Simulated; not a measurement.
Runs of the program on Rb. It takes space group Im-3m (No. 229, cubic). Conventional cell: a = 5.605 Å, b = 5.605 Å, c = 5.605 Å, α = 90.00°, β = 90.00°, γ = 90.00°.

```tsv
level	potentials or basis	k mesh	cutoff (eV)	basis error allowed	pressure (GPa)
PBEsol	all-electron LAPW, scalar-relativistic	5 × 5 × 5	52	0.001 eV/atom	-0.1
PBE	all-electron LAPW, scalar-relativistic	7 × 7 × 7	52	0.001 eV/atom	0.1
r2SCAN	all-electron LAPW, scalar-relativistic	7 × 7 × 7	52	0.001 eV/atom	0.2
PBEsol	all-electron LAPW, inner shells corrected to Dirac's equation	7 × 7 × 7	52	0.001 eV/atom	-0.1
PBEsol	all-electron PAW datasets made for the crystal	7 × 7 × 7	180	-	-0.1
PBEsol	all-electron LAPW, scalar-relativistic	7 × 7 × 7	52	0.001 eV/atom	-0.1
PBEsol	all-electron LAPW, non-relativistic	7 × 7 × 7	52	0.001 eV/atom	(a)
```

Alike in all rows: task band structure; no spin polarisation; cell as given; smearing fermi-dirac 0.05 eV.

Estimate the missing entries.

(a) 0.0.

Caveats: the k mesh is thin for a metal, which can move the energy by tens of meV per atom (some runs); relativity is left out, which matters for the heavier elements (some runs).

Wall time of the runs: PBEsol band structure (5 runs), 0.88 to 3.1 s each on one thread of Arm Neoverse V2; PBE band structure, 1.7 s on one thread of Arm Neoverse V1; r2SCAN band structure, 2.5 s on one thread of Arm Neoverse V1. The times give a sense of scale, and aren't a controlled comparison. The hosts were shared, so the times are rough. The program was a development build.
